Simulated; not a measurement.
**Rb$_{2}$O: where the heat goes in a short trajectory**

Method: DFT PBEsol, scalar-relativistic, plane waves, PAW. The runs took a 420 eV cutoff, a shifted (0.5, 0.5, 0.0 steps) 2×2×1 mesh and Fermi–Dirac smearing (0.069 eV). The mesh is coarse. No spin polarisation.

18 atoms start on the lattice sites below (V = 473.1 Å³, 1.02 times the source cell's; static pressure -1.23 GPa, largest force component 0.02 eV/Å) with velocities drawn for 800 K; Langevin thermostat aiming at the same temperature, fixed cell, 40 steps of 4 fs.

```
CELL_PARAMETERS angstrom
0.00000 -6.80219 0.00000
4.82815 0.00000 -4.80227
4.82815 0.00000 9.60453
ATOMIC_POSITIONS crystal
Rb 0.25051 0.33538 0.16769
Rb 0.25051 0.00205 0.50103
Rb 0.25051 0.66872 0.83436
Rb 0.74949 0.33128 0.16564
Rb 0.74949 0.99795 0.49897
Rb 0.74949 0.66462 0.83231
Rb 0.75051 0.49795 0.49897
Rb 0.75051 0.16462 0.83231
Rb 0.75051 0.83128 0.16564
Rb 0.24949 0.83538 0.16769
Rb 0.24949 0.50205 0.50103
Rb 0.24949 0.16872 0.83436
O 0.00000 0.00000 0.00000
O 0.00000 0.66667 0.33333
O 0.00000 0.33333 0.66667
O 0.50000 0.16667 0.33333
O 0.50000 0.83333 0.66667
O 0.50000 0.50000 0.00000
```

```
t (fs) T (K) kinetic energy (meV/atom) potential energy over the first frame (meV/atom) P with the kinetic part (GPa)
   0.0    756                       97.7                                               0.0                          -0.84
   8.0    850                      109.9                                               4.0                          -0.72
  16.0    582                       75.2                                              12.9                          -0.70
  24.0    515                       66.6                                              21.9                          -0.56
  32.0    444                       57.4                                              28.6                          -0.47
  40.0    480                       62.1                                              30.7                          -0.40
  48.0    655                       84.6                                              31.3                          -0.28
  56.0    810                      104.8                                              35.6                          -0.09
  64.0    713                       92.2                                              44.6                           0.06
  72.0    631                       81.6                                              57.8                           0.28
  80.0    679                       87.7                                              69.5                           0.53
  88.0    633                       81.8                                              75.5                           0.62
  96.0    531                       68.6                                              79.3                           0.59
 104.0    647                       83.6                                              75.7                           0.54
 112.0    704                       91.0                                              70.9                           0.45
 120.0    846                      109.4                                              72.4                           0.50
 128.0    625                       80.7                                              73.8                           0.36
 136.0    717                       92.7                                              73.8                           0.38
 144.0    883                      114.2                                              70.1                           0.41
 152.0    762                       98.6                                              68.0                           0.30
 160.0    636                       82.2                                              70.2                           0.28
```

T counts 3N degrees of freedom. Means over every step of the second half, not only the rows shown: T = 685 K, kinetic energy 88.5 meV/atom, potential energy 72.8 meV/atom, P = 0.45 GPa.

Question: Does the potential energy follow equipartition for harmonic vibrations?

Answer: In a harmonic crystal each vibration holds as much potential as kinetic energy on average; T is counted on all 3N degrees of freedom here, and the thermostat also drives the centre of mass, which has no potential energy, so the share is (N − 1)/N of the kinetic energy, 83.6 meV/atom. The run has 72.8, a ratio of 0.87. That is near one, as for a crystal vibrating about its sites. The time step adds a little: a Verlet scheme lowers a mode's mean kinetic energy against its potential energy by the factor 1 − (ωΔt)²/4. So short a run gives a rough mean.

Question: Split the rise of pressure into the kinetic part and the rest. Can a thermal Grüneisen parameter be estimated?

Answer: The program counts the kinetic part as N k_B T/V = 0.36 GPa. The pressure lies 1.68 GPa over the static one in all, so the forces add 1.32 GPa. For a harmonic mode with ω ∝ V^(−γ) and an amplitude that scales with the cell, the forces add (2γ − 2/3)U/V, which needs no equipartition; when U equals the kinetic energy K, this and the kinetic part 2K/(3V) sum to the Mie–Grüneisen γE_th/V. With U = N × 72.8 meV, γ = 1/3 + V ΔP_forces/(2U) = 1.82, for harmonic vibrations a mean over the modes weighted by their potential energy, for uniform scaling of the cell (in a layered or otherwise anisotropic crystal this differs from γ under hydrostatic pressure). Most solids fall between 1 and 3, and tetrahedral, framework and layered ones often lower; anharmonic motion and pressure swings in a cell of 18 atoms make this value uncertain by tenths or more.

Cost: 1 run of about 14 core-minutes (earlier runs that led there not counted), on Arm Neoverse N1 (shared hosts).